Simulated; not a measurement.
ScPd3, DFT, PBEsol, PAW with the program's default frozen-core files, scalar-relativistic, run on 1 thread of Intel(R) Xeon(R) Processor @ 2.50GHz (Skylake/Cascade Lake) on a shared host.

The geometry is COD entry 1523568, unchecked; take it as a test cell. The listed cell was then made from it by scaling, straining or moving an atom.

Command: `dft run input.yaml --threads 1 --pin off --max-ram 4096MiB --backend cpu --events-out ev --progress --plain --runs-dir out`

```yaml
crystal:
  lattice:
    - [4.0468432922, 0.0, 0.0]
    - [0.0, 4.0468432922, 0.0]
    - [0.0, 0.0, 4.0468432922]
  atoms:
    - { symbol: Sc, position: [0.0, 0.0, 0.0] }
    - { symbol: Pd, position: [0.0, 0.5, 0.5] }
    - { symbol: Pd, position: [0.5, 0.0, 0.5] }
    - { symbol: Pd, position: [0.5, 0.5, 0.0] }
kpoints:
  mp_grid: { grid: [8, 8, 8] }
scf:
  occupations: { method: fermi_dirac, width: 0.05 }
hamiltonian:
  xc: pbesol
  pseudopotentials: { kind: paw }
output:
  forces: true
  stress: true
  eigenvalues: true
  efg: { contact_densities: true }
```

**Question.** How large is the problem that the program sets up?

**Answer.** 35 irreducible k-points, 1309 plane waves at Γ, 39 bands.

**Question.** Estimate the wall time and the peak memory.

**Answer.** 12 s of wall time for 6 SCF iterations, with a peak of 0.44 GiB. Times on shared machines scatter by tens of per cent.

**Question.** And the same cell and mesh by all-electron PAW (datasets made for this crystal), asked for forces, stress, eigenvalues, efg, on the same hardware?

**Answer.** 51 s, peak memory 0.68 GiB.
